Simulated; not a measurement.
# AlGaN2 (P3m1): a series of runs

One crystal, AlGaN2, is run at these levels: PBEsol; tasks: single point, equation of state.

All numbers are computed with an electronic-structure code; they aren't measurements. Logs are shortened: lines on timing, memory, paths and dates and some standing lists are left out, and cuts for length are marked.

### Step 1. Starting point

It takes space group P3m1 (No. 156, trigonal). Conventional cell: a = 3.145 Å, b = 3.145 Å, c = 5.097 Å, α = 90.00°, β = 90.00°, γ = 120.00°. Ga (site symmetry 3m) has 4 N at 1.93 to 1.96 Å as nearest neighbours. Al (site symmetry 3m) is surrounded by 4 N at 1.89 to 1.90 Å. N (site symmetry 3m) has 1 Al at 1.89 Å and 3 Ga at 1.93 Å as nearest neighbours. N (site symmetry 3m) has 3 Al at 1.90 Å and 1 Ga at 1.96 Å as nearest neighbours.

The cell comes from a database or a generator and needn't be the stable form of this composition.

### Step 2. Single point, PBEsol, 10.26 Å³/atom (volume scaled by 0.94)

input.yaml reads:

```yaml
crystal:
  lattice:
    - [3.0810751861, 0.0, 0.0]
    - [-1.540537593, 2.6682893821, 0.0]
    - [0.0, 0.0, 4.9928462955]
  atoms:
    - { symbol: Ga, position: [0.6666666667, 0.3333333333, 0.49717421] }
    - { symbol: Al, position: [0.0, 0.0, 0.99926377] }
    - { symbol: "N", position: [0.0, 0.0, 0.62815839] }
    - { symbol: "N", position: [0.6666666667, 0.3333333333, 0.11180364] }
hamiltonian:
  xc: pbesol
  pseudopotentials: { kind: paw }
kpoints:
  mp_grid: { grid: [10, 10, 5] }
scf:
  occupations: { method: fermi_dirac, width: 0.05 }
output:
  forces: true
  stress: true
  eigenvalues: true
  write_density: true
  write_potential: true
  elf: true
  volumetric_format: npy
```

Potentials or basis: built-in PAW.

Launch:

```console
$ dft run input.yaml --threads 2 --pin off --max-ram 5632MiB --backend cpu --events-out ev --progress --plain --runs-dir out
```

Output:

```text
Warning: RAYON_NUM_THREADS=2 ignored (pool sized by the plan → 2); use --threads N
Engine: dft, x86_64-unknown-linux-gnu
Pseudopotentials: kind: paw
Pseudopotential: Ga, paw, valence charge 13, recommended cutoff 420 eV (normal), Ga.paw
Pseudopotential: Al, paw, valence charge 3, recommended cutoff 420 eV (normal), Al.paw
Pseudopotential: N, paw, valence charge 5, recommended cutoff 420 eV (normal), N.paw
Functional definition: PBEsol
  exchange = pbesol_x
  correlation = pbesol_c
Crystal: 4 atoms, lattice volume = 41.047 Å³
Basis set: ecut = 420 eV, 785 PW (Γ), exchange–correlation on 48×48×72 points (8 copies of the dense FFT grid, shifted against one another)
Bands: 17, of which v1, the nominal top of the filled ones, is band 13 counted from 1 (12 counted from 0)
Symmetry: 6 space group operations
Space group: P3m1 (ITA 156), of the structure as read, at distance tolerance 3.4e-5 Å
k-points: 58 of 500 (time reversal used)
Non-local potential: Ga, projectors of the file, l = 0: 2, l = 1: 2, l = 2: 3, l = 3: 1
Non-local potential: Al, projectors of the file, l = 0: 2, l = 1: 2, l = 2: 1
Non-local potential: N, projectors of the file, l = 0: 2, l = 1: 2, l = 2: 1
PAW form: soft (Blöchl's): semilocal exchange-correlation on the pseudo side does not see the compensation charge
PAW frozen core: Ga, regenerated for the run's functional, and the local potential with it (the file was generated under x = pbe(κ = 0.804, μ = 0.2195149727645171), c = pbe(β = 0.06672455060314922))
PAW frozen core: Al, regenerated for the run's functional, and the local potential with it (the file was generated under x = pbe(κ = 0.804, μ = 0.2195149727645171), c = pbe(β = 0.06672455060314922))
PAW frozen core: N, regenerated for the run's functional, and the local potential with it (the file was generated under x = pbe(κ = 0.804, μ = 0.2195149727645171), c = pbe(β = 0.06672455060314922))
PAW one-centre angular grid: Ga, 590 points (default); XC on 64 Gauss nodes
PAW one-centre angular grid: Al, 110 points (default); XC on 64 Gauss nodes
PAW one-centre angular grid: N, 110 points (default); XC on 64 Gauss nodes
Initial density: superposition of atomic densities (neutral atoms: chi_scale 0, normalization atom), corrected by the library's trained network
Initial wavefunctions: pseudopotential atomic-orbital guess
Functional: x = pbesol(κ = 0.804, μ = 0.12345679012345678), c = pbesol(β = 0.046)
SCF iter   1: F=—  HF=-5028.682815 eV  |F-HF|=—  |Δ(HF+E_count)|=         —  Δρ=1.19e-2  dr2=5.99e-2  ethr=1.77e-3  ⟨swp⟩=5.2  Hψ=4986  notcnv=0
preconditioner: auto → none  [insulator: Δε(μ)=3.204 eV  Ē_g=15.963 eV  σ=0.050 eV  W_gap=1.00  n_scr=10 (ndim 8)  ℏωp=29.6 eV  f_vac=0.000  D(μ)=0.00/eV (n_scr^D=0)  ε∞_Penn≈4.4]
SCF iter   2: F=—  HF=-5028.665502 eV  |F-HF|=—  |Δ(HF+E_count)|=   1.73e-2  Δρ=2.02e-3  dr2=2.08e-3  ethr=2.31e-4  ⟨swp⟩=2.7  Hψ=2144  notcnv=0
SCF iter   3: F=—  HF=-5028.664897 eV  |F-HF|=—  |Δ(HF+E_count)|=   6.05e-4  Δρ=6.93e-4  dr2=1.08e-4  ethr=7.99e-6  ⟨swp⟩=2.0  Hψ=1324  notcnv=0
SCF iter   4: F=—  HF=-5028.664884 eV  |F-HF|=—  |Δ(HF+E_count)|=   1.29e-5  Δρ=1.55e-4  dr2=7.02e-6  ethr=4.14e-7  ⟨swp⟩=2.1  Hψ=1699  notcnv=0
SCF iter   5: F=—  HF=-5028.664796 eV  |F-HF|=—  |Δ(HF+E_count)|=   8.81e-5  Δρ=5.18e-5  dr2=5.48e-7  ethr=2.70e-8  ⟨swp⟩=2.0  Hψ=1739  notcnv=0
SCF iter   6: F=-5028.664796 eV  HF=-5028.664796 eV  |F-HF|=6.67e-8  |Δ(HF+E_count)|=   4.69e-9  Δρ=9.31e-6  dr2=6.88e-8  ethr=3.85e-10  ⟨swp⟩=9.0  Hψ=7304  notcnv=0
SCF 1 converged in 6 iterations: F = -5028.664796 eV  dr2 = 6.88e-8
SCF converged after 6 iterations
Free energy (F): -5028.664796 eV
Harris-Foulkes:  -5028.664796 eV  (|F-HF|=6.67e-8)
Internal energy: -5028.664796 eV  (E = F + TS)
E sigma→0 (E₀):  -5028.664796 eV
Fermi energy:    10.944189 eV
--- Per-component energies (eV) ---
  E_band       = 17.958899
  E_kinetic    = 410.985001
  E_local      = -2509.849781  (includes V_loc(G=0)·N_el)
  E_nonlocal   = 532.101236
  E_hartree    = 1144.434270
  E_xc         = -230.273767
  E_vxc        = -243.762790  (∫ρ·V_xc dr)
  E_paw        = -2654.010663  (= ΣΔE_a)
  E_vpaw       = -460.377599  (= ΣTr[D̂ρ^β])
  E_aug_tail   = 0.000097  (compensation charges beyond the density's cutoff)
  E_ewald      = -1722.989503
  E_core_change = 0.938314  (= ΣΔE_core)
  E_smearing   = -0.000000  (= −TS)
  E_closure    = -0.000000  (closes the sum)
  Σ components = -5028.664796   (vs F -5028.664796, Δ=0.00e0)
--- Forces (eV/Å), atoms counted from 1 ---
  atom   1  Ga     0.00000000     0.00000000    -0.06048265
  atom   2  Al     0.00000000     0.00000000     0.09922581
  atom   3  N      0.00000000     0.00000000    -0.12480528
  atom   4  N      0.00000000     0.00000000     0.08591557
  max |Σ_I F_I| component: 1.47e-4 eV/Å
--- Stress (GPa, compression-positive) ---
       14.048023       0.000000      -0.000000
        0.000000      14.048023      -0.000000
       -0.000000      -0.000000      13.712711
  P = ⅓ Tr σ = 13.9363 GPa (139.363 kbar)
--- Band table (eV; the first three rows and the last of 58) ---
  k-point 0: bands = ["-6.8708", "-5.3622", "-3.9604", "-3.9604", "-3.6304", "-3.6304", "-2.8669", "2.2433", "8.0695", "8.0695", "9.1274", "9.2735", "9.2735", "12.5390", "15.1955", "19.2767", "20.1327"]
  k-point 1: bands = ["-6.7347", "-5.4464", "-3.9605", "-3.9605", "-3.6310", "-3.6310", "-3.1696", "2.9077", "8.1303", "8.1303", "8.2343", "9.2082", "9.2082", "13.2572", "15.2793", "19.0321", "20.0828"]
  k-point 2: bands = ["-6.4084", "-5.6973", "-3.9607", "-3.9607", "-3.6320", "-3.6320", "-3.5805", "4.3657", "6.5898", "8.2483", "8.2483", "9.0821", "9.0821", "14.3432", "15.3277", "18.6165", "19.4056"]
  k-point 57: bands = ["-5.5359", "-4.6027", "-3.8457", "-3.7383", "-3.6588", "-3.0563", "-1.9615", "2.9088", "3.9935", "4.7371", "5.4817", "7.6472", "7.9771", "15.6349", "16.2817", "16.9717", "17.5163"]
```

rho_z.tsv:

```text
# z_ang	rho[e/angstrom^3]
# format = dft-planar-average/11
# lattice	3.081075186	-0.000000000	0.000000000
# lattice	-1.540537593	2.668289382	0.000000000
# lattice	0.000000000	0.000000000	4.992846295
# sites	4
# site	31	1.540537593	0.889429794	2.482314413
# site	13	-0.000000000	0.000000000	4.989170412
# site	7	-0.000000000	0.000000000	3.136298290
# site	7	1.540537593	0.889429794	0.558218390
0.000000	3.980929e-1
0.138690	5.276673e-1
0.277380	6.526928e-1
0.416071	7.330187e-1
0.554761	7.471480e-1
0.693451	6.987557e-1
[... 28 lines left out ...]
4.715466	2.183348e-1
4.854156	2.927509e-1
```

It took 5.8 s on 2 threads of Intel Xeon at 2.50GHz (Skylake/Cascade Lake), shared host; peak memory 0.39 GiB.

Results:

| Item | Value |
| --- | --- |
| Free energy | -5028.6648 eV |
| Pressure | 13.9 GPa |
| Largest force | 0.125 eV/Å |
| Band gap on the k mesh | 3.27 eV, direct |

Caveat: odd divisions of the mesh miss points on the zone boundary, where band edges often lie, so the gap on the mesh can be too wide; the pressure holds a Pulay correction of +0.5 GPa for the finite cutoff; the PAW data sets come from PBE, with cores solved anew for the run's functional, which leaves a small shift of forces and pressure.

### Step 3. Single point, PBEsol, 10.48 Å³/atom (volume scaled by 0.96)

Edit input.yaml of step 2 so:

```diff
@@ -2,5 +2,5 @@
   lattice:
-    - [3.0810751861, 0.0, 0.0]
-    - [-1.540537593, 2.6682893821, 0.0]
-    - [0.0, 0.0, 4.9928462955]
+    - [3.1027736136, 0.0, 0.0]
+    - [-1.5513868068, 2.6870807715, 0.0]
+    - [0.0, 0.0, 5.0280083434]
   atoms:
@@ -21,5 +21 @@
   eigenvalues: true
-  write_density: true
-  write_potential: true
-  elf: true
-  volumetric_format: npy
```

Potentials or basis: built-in PAW.

Launch:

```console
$ dft run input.yaml --threads 2 --pin off --max-ram 5632MiB --backend cpu --events-out ev --progress --plain --runs-dir out
```

Wall time 4.5 s (2 threads of Intel Xeon at 2.50GHz (Skylake/Cascade Lake), shared host); peak memory 0.38 GiB.

Results (log left out):

- Free energy: -5028.7266 eV
- Pressure: 8.9 GPa
- Largest force: 0.130 eV/Å
- Band gap on the k mesh: 3.11 eV, direct

Caveat: odd divisions of the mesh miss points on the zone boundary, where band edges often lie, so the gap on the mesh can be too wide; the pressure holds a Pulay correction of +0.5 GPa for the finite cutoff; the PAW data sets come from PBE, with cores solved anew for the run's functional, which leaves a small shift of forces and pressure.

### Step 4. Single point, PBEsol, 10.70 Å³/atom (volume scaled by 0.98)

Edit input.yaml of step 3 so:

```diff
@@ -2,5 +2,5 @@
   lattice:
-    - [3.1027736136, 0.0, 0.0]
-    - [-1.5513868068, 2.6870807715, 0.0]
-    - [0.0, 0.0, 5.0280083434]
+    - [3.1241727286, 0.0, 0.0]
+    - [-1.5620863642, 2.7056129487, 0.0]
+    - [0.0, 0.0, 5.0626853588]
   atoms:
@@ -21 +21,5 @@
   eigenvalues: true
+  write_density: true
+  write_potential: true
+  elf: true
+  volumetric_format: npy
```

Launch:

```console
$ dft run input.yaml --threads 2 --pin off --max-ram 5632MiB --backend cpu --events-out ev --progress --plain --runs-dir out
```

Run time: 5.6 s. Hardware: 2 threads of Intel Xeon at 2.50GHz (Skylake/Cascade Lake), shared host; peak memory 0.39 GiB.

It converged, with:

* Free energy: -5028.7622 eV
* Pressure: 4.3 GPa
* Largest force: 0.134 eV/Å
* Band gap on the k mesh: 2.96 eV, direct

Caveat: odd divisions of the mesh miss points on the zone boundary, where band edges often lie, so the gap on the mesh can be too wide; the pressure holds a Pulay correction of +0.5 GPa for the finite cutoff; the PAW data sets come from PBE, with cores solved anew for the run's functional, which leaves a small shift of forces and pressure.

### Step 5. Single point, PBEsol, 10.92 Å³/atom

Edit input.yaml of step 4 so:

```diff
@@ -2,5 +2,5 @@
   lattice:
-    - [3.1241727286, 0.0, 0.0]
-    - [-1.5620863642, 2.7056129487, 0.0]
-    - [0.0, 0.0, 5.0626853588]
+    - [3.1452826441, 0.0, 0.0]
+    - [-1.572641322, 2.7238946718, 0.0]
+    - [0.0, 0.0, 5.09689373]
   atoms:
@@ -21,5 +21 @@
   eigenvalues: true
-  write_density: true
-  write_potential: true
-  elf: true
-  volumetric_format: npy
```

Launch:

```console
$ dft run input.yaml --threads 2 --pin off --max-ram 5632MiB --backend cpu --events-out ev --progress --plain --runs-dir out
```

Run time: 4.1 s. Hardware: 2 threads of Intel Xeon at 2.50GHz (Skylake/Cascade Lake), shared host; peak memory 0.38 GiB.

Results (log left out):

```yaml
Free_energy: -5028.7742 eV
Pressure: 0.2 GPa
Largest_force: 0.136 eV/Å
Band_gap_on_the_k_mesh: 2.82 eV, direct
```

Caveat: odd divisions of the mesh miss points on the zone boundary, where band edges often lie, so the gap on the mesh can be too wide; the pressure holds a Pulay correction of +0.5 GPa for the finite cutoff; the PAW data sets come from PBE, with cores solved anew for the run's functional, which leaves a small shift of forces and pressure.

### Step 6. Single point, PBEsol, 11.14 Å³/atom (volume scaled by 1.02)

Edit input.yaml of step 5 so:

```diff
@@ -2,5 +2,5 @@
   lattice:
-    - [3.1452826441, 0.0, 0.0]
-    - [-1.572641322, 2.7238946718, 0.0]
-    - [0.0, 0.0, 5.09689373]
+    - [3.1661129375, 0.0, 0.0]
+    - [-1.5830564687, 2.7419342351, 0.0]
+    - [0.0, 0.0, 5.1306489768]
   atoms:
@@ -21 +21,5 @@
   eigenvalues: true
+  write_density: true
+  write_potential: true
+  elf: true
+  volumetric_format: npy
```

Potentials or basis: built-in PAW.

Launch:

```console
$ dft run input.yaml --threads 2 --pin off --max-ram 5632MiB --backend cpu --events-out ev --progress --plain --runs-dir out
```

Wall time 5.7 s (2 threads of Intel Xeon at 2.50GHz (Skylake/Cascade Lake), shared host); peak memory 0.39 GiB.

The run converged. Its results:

- Free energy: -5028.7646 eV
- Pressure: -3.6 GPa
- Largest force: 0.136 eV/Å
- Band gap on the k mesh: 2.67 eV, direct

Caveat: odd divisions of the mesh miss points on the zone boundary, where band edges often lie, so the gap on the mesh can be too wide; the pressure holds a Pulay correction of +0.5 GPa for the finite cutoff; the PAW data sets come from PBE, with cores solved anew for the run's functional, which leaves a small shift of forces and pressure.

### Step 7. Single point, PBEsol, 11.35 Å³/atom (volume scaled by 1.04)

Edit input.yaml of step 6 so:

```diff
@@ -2,5 +2,5 @@
   lattice:
-    - [3.1661129375, 0.0, 0.0]
-    - [-1.5830564687, 2.7419342351, 0.0]
-    - [0.0, 0.0, 5.1306489768]
+    - [3.1866726885, 0.0, 0.0]
+    - [-1.5933363442, 2.7597395017, 0.0]
+    - [0.0, 0.0, 5.1639658128]
   atoms:
@@ -21,5 +21 @@
   eigenvalues: true
-  write_density: true
-  write_potential: true
-  elf: true
-  volumetric_format: npy
```

Launch:

```console
$ dft run input.yaml --threads 2 --pin off --max-ram 5632MiB --backend cpu --events-out ev --progress --plain --runs-dir out
```

Wall time 4.5 s (2 threads of Intel Xeon at 2.50GHz (Skylake/Cascade Lake), shared host); peak memory 0.39 GiB.

It converged, with:

```yaml
Free_energy: -5028.7359 eV
Pressure: -6.9 GPa
Largest_force: 0.135 eV/Å
Band_gap_on_the_k_mesh: 2.53 eV, direct
```

Caveat: odd divisions of the mesh miss points on the zone boundary, where band edges often lie, so the gap on the mesh can be too wide; the pressure holds a Pulay correction of +0.5 GPa for the finite cutoff; the PAW data sets come from PBE, with cores solved anew for the run's functional, which leaves a small shift of forces and pressure.

### Step 8. Single point, PBEsol, 11.57 Å³/atom (volume scaled by 1.06)

Edit input.yaml of step 7 so:

```diff
@@ -2,5 +2,5 @@
   lattice:
-    - [3.1866726885, 0.0, 0.0]
-    - [-1.5933363442, 2.7597395017, 0.0]
-    - [0.0, 0.0, 5.1639658128]
+    - [3.2069705141, 0.0, 0.0]
+    - [-1.603485257, 2.7773179343, 0.0]
+    - [0.0, 0.0, 5.1968582016]
   atoms:
```

Launch:

```console
$ dft run input.yaml --threads 2 --pin off --max-ram 5632MiB --backend cpu --events-out ev --progress --plain --runs-dir out
```

It took 4.5 s on 2 threads of Intel Xeon at 2.50GHz (Skylake/Cascade Lake), shared host; peak memory 0.39 GiB.

The run converged. Its results:

* Free energy: -5028.6897 eV
* Pressure: -10.0 GPa
* Largest force: 0.132 eV/Å
* Band gap on the k mesh: 2.40 eV, direct

Caveat: odd divisions of the mesh miss points on the zone boundary, where band edges often lie, so the gap on the mesh can be too wide; the pressure holds a Pulay correction of +0.5 GPa for the finite cutoff; the PAW data sets come from PBE, with cores solved anew for the run's functional, which leaves a small shift of forces and pressure.

### Step 9. Equation of state, PBEsol

Potentials or basis: built-in PAW.

No new run: the results of the series are fitted here.

What came out:

| Property | Result |
| --- | --- |
| Equilibrium volume | 10.93 Å³/atom |
| Bulk modulus at fixed shape and positions | 195 GPa |
| Pressure derivative of the bulk modulus | 4.1 |

Energy against volume, from the lowest point:
```
volume (Å³/atom)  energy (meV/atom)
          10.262              27.36
          10.480              11.90
          10.698               3.01
          10.917               0.00
          11.135               2.40
          11.353               9.57
          11.572              21.14
```

Caveat: the cell was scaled at fixed shape and fractional positions, which overstates the stiffness of a crystal with free parameters, most of all of layers and chains.
